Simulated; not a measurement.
## Notes on KCuO

```yaml
crystal:
  lattice:
    - [-4.71515, 4.71515, 2.74336]
    - [4.71515, -4.71515, 2.74336]
    - [4.71515, 4.71515, -2.74336]
  atoms:
    - { symbol: K, position: [0.74840, 0.93540, 0.18700] }
    - { symbol: K, position: [0.06460, 0.25160, 0.81300] }
    - { symbol: K, position: [0.74840, 0.56140, 0.81300] }
    - { symbol: K, position: [0.43860, 0.25160, 0.18700] }
    - { symbol: Cu, position: [0.11030, 0.61030, 0.22060] }
    - { symbol: Cu, position: [0.38970, 0.61030, 0.50000] }
    - { symbol: Cu, position: [0.38970, 0.88970, 0.77940] }
    - { symbol: Cu, position: [0.11030, 0.88970, 0.50000] }
    - { symbol: O, position: [0.22580, 0.00380, 0.77800] }
    - { symbol: O, position: [0.99620, 0.77420, 0.22200] }
    - { symbol: O, position: [0.22580, 0.44780, 0.22200] }
    - { symbol: O, position: [0.55220, 0.77420, 0.77800] }
```

Level: PBE, with U_eff = 5.04 eV on Cu d (all-electron-ortho-atomic projectors), collinear spin; 420 eV; 4×4×4 Γ-centred mesh; fermi-dirac occupations (width 0.1 eV); the program, fixed geometry.

The state carries no moments; the state need not be the lowest.

Electronic structure: The gap is 1.66 eV, indirect or between spins (the least direct gap found is 1.75 eV). A semilocal functional usually gives too small a gap.
Charges: Bader charges in e: K +0.80, Cu +0.36, O -1.16. In the mean K gives up most and O takes most.
Forces: The largest is on O9 (and as large on other atoms): 0.33 eV/Å, components (0.23, 0.00, 0.23). It makes 116° with the line to a nearest neighbour, Cu7 at 1.86 Å.
Stress: The pressure is 0.6 GPa (compression positive), so with the atoms held at these fractions the cell would first expand.

Origin: a database entry at a rescaled volume. Caveats: the input typed no starting moments.

Cost: the run behind this (12 atoms in its input) took 83 s (wall time) on 2 threads (processor not recorded). Launch command: `dft run input.yaml --threads 2 --pin off --max-ram 5120MiB --backend cpu --events-out ev --progress --plain --runs-dir out`. The program was a development build.
